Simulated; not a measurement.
## WN: computed DOS

```yaml
crystal:
  lattice:
    - [2.89000, 0.00000, 0.00000]
    - [-1.44500, 2.50281, 0.00000]
    - [0.00000, 0.00000, 2.83000]
  atoms:
    - { symbol: W, position: [0.33333, 0.66667, 0.50000] }
    - { symbol: N, position: [0.00000, 0.00000, 0.00000] }
```

The geometry is COD entry 1539264, unchecked; take it as a test cell.

Spin polarisation is left out, and whether a magnetic state lies lower isn't shown here.

No spin–orbit coupling, which matters for the heavy atoms here.

All numbers below come from DFT, PBE, all-electron LAPW, scalar-relativistic.

The runs use a Γ-centred 16×16×14 k mesh, Fermi–Dirac smearing of 0.05 eV, basis error target 0.5 meV/atom, no spin polarisation.

Problem. Which of the resolved shells contributes most within 0.3 eV of the Fermi level?

Solution. W 5d, with 79 % of all states there; N 2p follows with 15 %.

Problem. Where is the centre of the filled W 5d states between -14 eV and the top of the filled states?

Solution. -4.76 eV from the Fermi level.

Problem. Tabulate the density of states.

Solution. States per eV and cell, averaged over 0.6 eV, from -5.8 to 1.2 eV, with energies (bin centres) from the Fermi level; empty bins are left out. The partial columns, the largest 4 alone, are projections on Löwdin-orthogonalised atomic shells (those that the program's projection atoms carry: the occupied ones and, for some elements, an empty d or f shell; other empty shells have no column), summed over atoms of an element. Weights on diffuse s and p shells depend on that basis and aren't pure angular character.
| E (eV) | total | W 5d | N 2p | N 2s | W 6s |
| --- | --- | --- | --- | --- | --- |
| -5.6 | 0.72 | 0.25 | 0.45 | 0.00 | 0.00 |
| -5.0 | 0.27 | 0.17 | 0.09 | 0.00 | 0.01 |
| -4.4 | 0.50 | 0.36 | 0.12 | 0.01 | 0.01 |
| -3.8 | 1.02 | 0.84 | 0.11 | 0.01 | 0.04 |
| -3.2 | 0.96 | 0.77 | 0.10 | 0.01 | 0.04 |
| -2.6 | 0.58 | 0.45 | 0.07 | 0.00 | 0.02 |
| -2.0 | 0.09 | 0.09 | 0.00 | 0.00 | 0.00 |
| -1.4 | 0.18 | 0.17 | 0.00 | 0.00 | 0.00 |
| -0.8 | 0.61 | 0.53 | 0.06 | 0.01 | 0.01 |
| -0.2 | 0.95 | 0.76 | 0.13 | 0.02 | 0.01 |
| 0.4 | 1.40 | 1.08 | 0.22 | 0.05 | 0.02 |
| 1.0 | 1.48 | 1.12 | 0.21 | 0.09 | 0.02 |

Timing: the run behind this (2 atoms in its input) took 2.1 min (wall time) on one thread (processor not recorded). The program was a development build.
